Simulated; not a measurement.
Ca2AsI: moving I off its site

Ca2AsI, R-3m, a = 4.397 Å, c = 22.290 Å (as given, not relaxed at this level: -3.0 GPa, forces to 0.11 eV/Å). The structure is a COD entry; whether it is the stable form wasn't checked. The program: LDA, PAW, 420 eV, Γ-centred 6×6×6 mesh on 4 atoms, Gaussian smearing 0.05 eV; no spin polarisation.

```
CELL_PARAMETERS angstrom
2.19850 1.26930 7.43000
-2.19850 1.26930 7.43000
0.00000 -2.53861 7.43000
ATOMIC_POSITIONS crystal
Ca 0.23130 0.23130 0.23130
Ca 0.76870 0.76870 0.76870
As 0.50000 0.50000 0.50000
I 0.00000 0.00000 0.00000
```

Atom 4 (I) moves by x along the unit vector (0.707, 0.707, 0.000), with its periodic images; all else is held. y is the free energy of the cell over the start, F the force along the path summed over the moved atoms. Symmetry makes y even in x.

```tsv
x (Å)	y (meV)	F (eV/Å)
-0.3000	29.13	0.20
-0.1500	7.02	0.09
0.0000	0.00	0.00
0.0375	0.43	-0.02
0.0750	1.74	-0.05
0.1125	3.93	-0.07
0.1875	11.04	-0.12
0.2250	?	?
0.2625	22.05	-0.17
```

Fit y = c2 x² + c4 x⁴ to the energies of the other rows, give the force constant, and predict energy and force of the missing row.

Least squares on the rows shown. y = 308.02 x² + 173.85 x⁴. The force constant is 2 c2 = 0.616 eV/Å², for the cell as given, at -3.0 GPa (for all images moving together, not for a lone atom). The force −dy/dx at the missing row is -0.15 eV/Å (computed -0.15). At x = 0.2250 the fit asked for gives 16.04 meV. The run gave 16.04 meV, the same to the digits shown.

Run times: 9 of the runs behind this (LDA single point; inputs of 4 atoms) took 6.5 to 74 s of wall time each (median 51 s), on one thread of Arm Neoverse V1 or Arm Neoverse V2. Launch command: `dft run input.yaml --threads 1 --pin off --max-ram 2560MiB --backend cpu --events-out ev --progress --plain --runs-dir out`. The hosts were shared, and the program was a development build.
